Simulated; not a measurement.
The system is CaIn.

```
In Ca
1.0
     3.84337    0.00000    0.00000
     0.00000    3.84337    0.00000
     0.00000    0.00000    3.84337
In Ca
1 1
Cartesian
  1.9217 1.9217 1.9217
  0.0000 0.0000 0.0000
```

The cell comes from a database or a generator and needn't be the stable form of this composition.

* Program: an electronic-structure code
* Task: single point
* Functional: PBE
* Potentials or basis: built-in PAW
* Cutoff: 420 eV (not typed: the program's choice for these potentials)
* k mesh: 7 × 7 × 7
* Occupations: fermi-dirac, width 0.05 eV
* Spin: no spin polarisation

On this cell: pressure 0.5 GPa; largest force zero by symmetry; band gap on the k mesh none (metal or under the smearing width).

The same run follows on a disturbed copy (atoms moved at random, drawn with an rms of 0.05 Å):

```
In Ca
1.0
     3.84337    0.00000    0.00000
     0.00000    3.84337    0.00000
     0.00000    0.00000    3.84337
In Ca
1 1
Direct
  0.50641 0.50689 0.51313
  0.00378 0.99838 0.99840
```

Q: What changes?

A: The energy (extrapolated to zero smearing) moves by +2.9 meV/atom; pressure 0.6 GPa; largest force 0.175 eV/Å; band gap on the k mesh none (metal or under the smearing width).

Forces in eV/Å, atoms in the order of the input:
```
In  -0.027 -0.087 -0.150
Ca   0.027  0.087  0.150
```

Timing: of two timed runs behind this (PBE single point; inputs of 2 atoms), the shorter took 2 s of wall time and the longer 9.8 s, on 2 threads of Intel Xeon at 2.7 GHz. Launch command: `dft run input.yaml --threads 2 --pin off --max-ram 5120MiB --backend cpu --events-out ev --progress --plain --runs-dir out`. The hosts were shared, and the program was a development build.
